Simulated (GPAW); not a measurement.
# AlAs (P6_3/mmc) in GPAW: single point with B3LYP

Aim: the single point of AlAs with B3LYP.

All numbers are computed with GPAW 26.7.0; they aren't measurements. Logs are shortened: lines on timing, memory, paths and dates and some standing lists are left out, and cuts for length are marked. The log counts tension as positive stress, the text compression.

## 1. The cell of the first run

Symmetry: P6_3/mmc, No. 194, hexagonal system. The conventional cell has a = 3.835 Å, b = 3.835 Å, c = 6.074 Å, α = 90.00°, β = 90.00°, γ = 120.00°. As (site symmetry -6m2) has 6 Al at 2.68 Å as nearest neighbours. Al (site symmetry -3m) has 6 As at 2.68 Å and 2 Al at 3.04 Å as nearest neighbours.

Measurements of this composition are mostly on another form, of space group No. 216.

## 2. Single point, B3LYP (volume scaled by 1.04)

run.py reads:

```python
from ase.dft.bandgap import bandgap
from ase.io import read, write
from ase.parallel import parprint
from gpaw import GPAW, PW

atoms = read('AlAs.xyz')

calc = GPAW(mode=PW(500),
            xc='B3LYP',
            kpts={'size': (4, 4, 3), 'gamma': True},
            occupations={'name': 'fermi-dirac', 'width': 0.1},
            nbands=15,
            convergence={'density': 1e-05, 'energy': 1e-05},
            maxiter=60,
            txt='gpaw.txt')
atoms.calc = calc
energy = atoms.get_potential_energy()
calc.write('gs.gpw')
write('result.traj', atoms)
parprint(f'Energy: {energy:.6f} eV')
parprint('Fermi level:', round(calc.get_fermi_level(), 4), 'eV')
parprint(f'Gap: {bandgap(calc)[0]:.4f} eV, direct: {bandgap(calc, direct=True)[0]:.4f} eV')
```

AlAs.xyz reads:

```xyz
4
Lattice="3.8347084910 0.0000000000 0.0000000000 -1.9173542456 3.3209549694 0.0000000000 0.0000000000 0.0000000000 6.0743982188" Properties=species:S:1:pos:R:3 pbc="T T T"
As    -0.0000000003      2.2139699797      1.5185995547
As     1.9173542457      1.1069849897      4.5557986641
Al     0.0000000000      0.0000000000      0.0000000000
Al     0.0000000000      0.0000000000      3.0371991094
```

Potentials or basis: GPAW PAW data sets (gpaw-data 1.2.1), pw.

Command:

```
> OMP_NUM_THREADS=1 mpirun -n 4 gpaw python run.py
```

gpaw.txt:

```text
__  _  _
 | _ |_)|_||  |
 |__||  | ||/\| - 26.7.0

Input parameters:
  mode=PW(ecut=500.0),
  convergence={'density': 1e-05, 'energy': 1e-05},
  kpts=MonkhorstPack(size=(4, 4, 3), gamma=True),
  maxiter=60,
  nbands=15,
  occupations=Occupations(name='fermi-dirac', width=0.1),
  xc=XC(name='B3LYP')

Diagonalizing LCAO Hamiltonian
Converting LCAO to pw mode

             As

       Al
         As

       Al

Atoms  # Å, Bohr magnetons
|   | symbol |         x |        y |        z |    initial magnetic moments |
|---|--------|-----------|----------|----------|-----------------------------|
| 0 |     As | -0.000000 | 2.213970 | 1.518600 | ( 0.0000,  0.0000,  0.0000) |
| 1 |     As |  1.917354 | 1.106985 | 4.555799 | ( 0.0000,  0.0000,  0.0000) |
| 2 |     Al |  0.000000 | 0.000000 | 0.000000 | ( 0.0000,  0.0000,  0.0000) |
| 3 |     Al |  0.000000 | 0.000000 | 3.037199 | ( 0.0000,  0.0000,  0.0000) |

Unit cell  # Å
| periodic |         x |        y |        z |  lengths |     angles |
|----------|-----------|----------|----------|----------|------------|
|      yes |  3.834708 | 0.000000 | 0.000000 | 3.834708 |  90.000000 |
|      yes | -1.917354 | 3.320955 | 0.000000 | 3.834708 |  90.000000 |
|      yes |  0.000000 | 0.000000 | 6.074398 | 6.074398 | 120.000000 |

Number of symmetries: 12
Symmetry operations  # r_c * U_cc + t_c -> r_c
|    | kind |            matrix            |
|----|------|------------------------------|
|  0 |  σ   |  1, 1, 0,  0,-1, 0,  0, 0, 1 |
|  1 |  S6  |  1, 1, 0, -1, 0, 0,  0, 0,-1 |
|  2 |  E   |  1, 0, 0,  0, 1, 0,  0, 0, 1 |
|  3 |  C2  |  1, 0, 0, -1,-1, 0,  0, 0,-1 |
|  4 |  C2  |  0, 1, 0,  1, 0, 0,  0, 0,-1 |
|  5 |  C3  |  0, 1, 0, -1,-1, 0,  0, 0, 1 |
|  6 |  S6  |  0,-1, 0,  1, 1, 0,  0, 0,-1 |
|  7 |  σ   |  0,-1, 0, -1, 0, 0,  0, 0, 1 |
|  8 |  σ   | -1, 0, 0,  1, 1, 0,  0, 0, 1 |
|  9 |  i   | -1, 0, 0,  0,-1, 0,  0, 0,-1 |
| 10 |  C3  | -1,-1, 0,  1, 0, 0,  0, 0, 1 |
| 11 |  C2  | -1,-1, 0,  0, 1, 0,  0, 0,-1 |

BZ-sampling:
  Number of BZ points: 48
  Number of IBZ points: 9

  Monkhorst-Pack size: [4, 4, 3]
  Monkhorst-Pack shift: [0.125, 0.125, 0.0]

K-points  # in reciprocal-cell coordinates
|   |                                coordinates |     weight |
|---|--------------------------------------------|------------|
| 0 | (  0.00000000,   0.00000000,   0.00000000) | 0.02083333 |
| 1 | (  0.00000000,   0.00000000,   0.33333333) | 0.04166667 |
| 2 | (  0.25000000,   0.00000000,  -0.33333333) | 0.12500000 |
| 3 | (  0.25000000,   0.00000000,   0.00000000) | 0.12500000 |
| 4 | (  0.25000000,   0.00000000,   0.33333333) | 0.12500000 |
| 5 | (  0.50000000,   0.25000000,   0.00000000) | 0.12500000 |
| 6 | (  0.50000000,   0.25000000,   0.33333333) | 0.25000000 |
| 7 | (  0.50000000,   0.50000000,   0.00000000) | 0.06250000 |
| 8 | (  0.50000000,   0.50000000,   0.33333333) | 0.12500000 |

Plane wave coefficients: 1983
Cutoff: 500.0 eV

Spin-components: 1 (collinear spins)
Bands:           15
Projectors:      20
Spin-degeneracy: 2
Datatype:        complex128

Parallelization:
  kpt:    2
  domain: 2
  band:   1

Density:
  Valence electrons: 16.0
  Components: 1
  Grid points: [20 20 32]
  Charge: 0.0  # |e|

Potential:
  Grid points: [20 20 32]

species:
  As:
    name:    Arsenic
    Z:       33.0
    valence: 5
    core:    28
    charge:  0.0  # [|e|]
    compensation charges:
      type: gauss
      rc: 0.33  # [Å]
      lmax: 2
    cutoffs:
      filter: 1.87  # [Å]
      core: 2.96  # [Å]
    projectors
    | kind |    occ | energy [eV] | rcut [Å] |
    |------|--------|-------------|----------|
    |   4s |  2.000 |     -14.487 |    1.058 |
    |   4p |  3.000 |      -5.196 |    1.058 |
    |    s |        |      12.725 |    1.058 |
    |    p |        |      22.016 |    1.058 |
    |    d |        |       0.000 |    1.058 |

    Using partial waves for As as LCAO basis

  Al:
    name:    Aluminium
    Z:       13.0
    valence: 3
    core:    10
    charge:  0.0  # [|e|]
    compensation charges:
      type: gauss
      rc: 0.34  # [Å]
      lmax: 2
    cutoffs:
      filter: 1.91  # [Å]
      core: 2.36  # [Å]
    projectors
    | kind |    occ | energy [eV] | rcut [Å] |
    |------|--------|-------------|----------|
    |   3s |  2.000 |      -7.753 |    1.085 |
    |   3p |  1.000 |      -2.712 |    1.085 |
    |    s |        |      19.459 |    1.085 |
    |    p |        |      24.499 |    1.085 |
    |    d |        |       0.000 |    1.085 |

    Using partial waves for Al as LCAO basis

Reference energy: -136212.793730  # eV

eigensolver:
  PPCG
  Converge bands: occupied
  niter=2

density mixing:
  MSR1-Mixer
  Pratt-step length: 0.05
  Maximum mixing coefficient: 0.75
  Old densities: 10
  SVD Regularization: 0.005
  Good broyden scale: 1.0
  Trust region scale: 1.0
  Backstep threshold: 4.0
  History deletion threshold: 6.0
  Fourier metric: weight=20.0, sigma=0.015

occupation numbers:
  Fermi-Dirac:
    width: 0.1000  # eV

poisson solver:
  ecut: 4000.0  # eV

xc functional:
  name: HYB_GGA_XC_B3LYP with 2 nearest neighbor stencil

convergence criteria:
- Maximum integral of absolute [dens]ity change: 1e-05 electrons / valence electron
- Maximum [total energy] change in last 3 cyles: 1e-05 eV / valence electron
- Maximum integral of absolute [eigenst]ate change: 4e-08 eV^2 / valence electron
maximum number of iterations: 60

IBZ(<points: 9, symmetries: 12>)
Occupied bands: 9
SCF iterations
|iter     | |      energy | eigst |  dens |
|---------|-|-------------|-------|-------|
|iter:   1| |-1112.651441 | -0.39 |       |
|iter:   2| |  -44.004423 | -1.02 | -0.77 |
|iter:   3| |  -43.846982 | -2.33 | -0.85 |
|iter:   4| |  -43.760160 | -2.56 | -1.05 |
|iter:   5| |  -43.812723 | -3.13 | -1.51 |
|iter:   6| |  -43.816256 | -3.45 | -1.84 |
|iter:   7| |  -43.815583 | -4.70 | -2.18 |
|iter:   8| |  -43.815787 | -5.27 | -2.84 |
|iter:   9| |  -43.815776 | -6.77 | -3.00 |
|iter:  10| |  -43.815769c| -7.51c| -3.22 |
|iter:  11| |  -43.815750c| -6.27 | -3.31 |
|iter:  12| |  -43.815748c| -7.26 | -4.14 |
|iter:  13| |  -43.815748c| -8.55c| -4.36 |
|iter:  14| |  -43.815748c|-10.18c| -5.10c|

Converged in 14 steps
Energy contributions relative to reference atoms: (reference = -136212.793730)

Energy contributions:
  Kinetic:          23.416460
  Coulomb:         -18.593947
  Zero:             -0.230531
  External:          0.000000
  Xc:             1046.010687
  Entropy:          -0.017412
  Spinorbit:         0.000000
  Hybrid_Xc_Cc:     -1064.095493
  Hybrid_Xc_Vc:        -7.766933
  Hybrid_Xc_Vv:       -22.547285
  ----------------------------
  Free energy:     -43.824453
  Extrapolated:    -43.815748

dipole moment: (-6.571169, -11.381598, -10.409117)  # |e|*Ang

Fermi level: 6.236
Eigenvalues  # (at kpt = [0.000, 0.000, 0.000])
| band index |      eig [eV] | occ [0-2] |
|------------|---------------|-----------|
|          0 |        -7.984 |     2.000 |
|          1 |        -5.619 |     2.000 |
|          2 |        -1.351 |     2.000 |
|          3 |         5.584 |     1.997 |
|          4 |         5.584 |     1.997 |
|          5 |         5.654 |     1.994 |
|          6 |         5.654 |     1.994 |
|          7 |         7.143 |     0.000 |
|          8 |         7.710 |     0.000 |
|          9 |         9.348 |     0.000 |
|         10 |        12.351 |     0.000 |
|         11 |        12.351 |     0.000 |
|         12 |        12.554 |     0.000 |
|         13 |        12.554 |     0.000 |
|         14 |        12.685 |     0.000 |

No gap
No difference between direct/indirect transitions
# Writing to gs.gpw (mode='')
```

It took 13 min on 4 MPI ranks of Arm Neoverse N1, shared host; peak memory 0.21 GiB.

Results:

```
Free energy            : -43.8245 eV
Band gap on the k mesh : none (metal or under the smearing width)
```

Caveat: the k mesh is coarse (spacing up to 0.47 Å⁻¹), so the values aren't converged, least of all with exact exchange; exact exchange converges slowly with the k mesh, and this mesh is small.
